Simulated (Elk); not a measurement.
# GeSe under changes of volume

One of the cells (22.151 Å³/atom); the others are scaled copies at fixed shape and fractional positions:

```
Se Ge
1.0
     0.00000    2.80845    2.80845
     2.80845    0.00000    2.80845
     2.80845    2.80845    0.00000
Se Ge
1 1
Direct
  0.50000 0.50000 0.50000
  0.00000 0.00000 0.00000
```

Measurements of this composition are mostly on another form, of space group No. 62.

```yaml
Program: Elk 11.2.3 (patched build)
Functional: PBEsol
Potentials_or_basis: APW+lo converged
rgkmax: 10
k_mesh: 8 × 8 × 8
Occupations: fermi-dirac, width 0.05 eV
Spin: no spin polarisation
```

```tsv
volume (Å³/atom)	energy over the lowest point (meV/atom)	gap on the mesh (eV)
20.822	4.31	0.42
21.265	0.12	0.34
21.708	0.00	0.27
22.151	3.56	0.20
22.594	10.33	0.14
23.037	20.01	0.07
23.481	?	?
```

Question: What does the run at 23.481 Å³/atom give?

Answer: Energy over the lowest point 32.27 meV/atom; gap on the mesh 0.02 eV.

Worked out: A Birch-Murnaghan fit of order 3 (a polynomial in V^(-2/3)) to the other rows has its minimum at 21.50 Å³/atom with B0 = V·E''(V) = 68 GPa and B' = 4.6. It gives 32.29 meV/atom at 23.481 Å³/atom, against the run's 32.27.

Energies are extrapolated to zero smearing.

Caveats: some core charge leaks from the spheres.

A mesh can miss the band edges. Spin-orbit coupling on Ge, Se is left out.

Time and hardware: 7 timed runs behind this (PBEsol equation of state; inputs of 2 atoms) took 35 to 39 s of wall time each (median 36 s), on 2 threads of Arm Neoverse V2. Launch command: `OMP_NUM_THREADS=2 elk`. The hosts were shared with other jobs, which can slow a run.
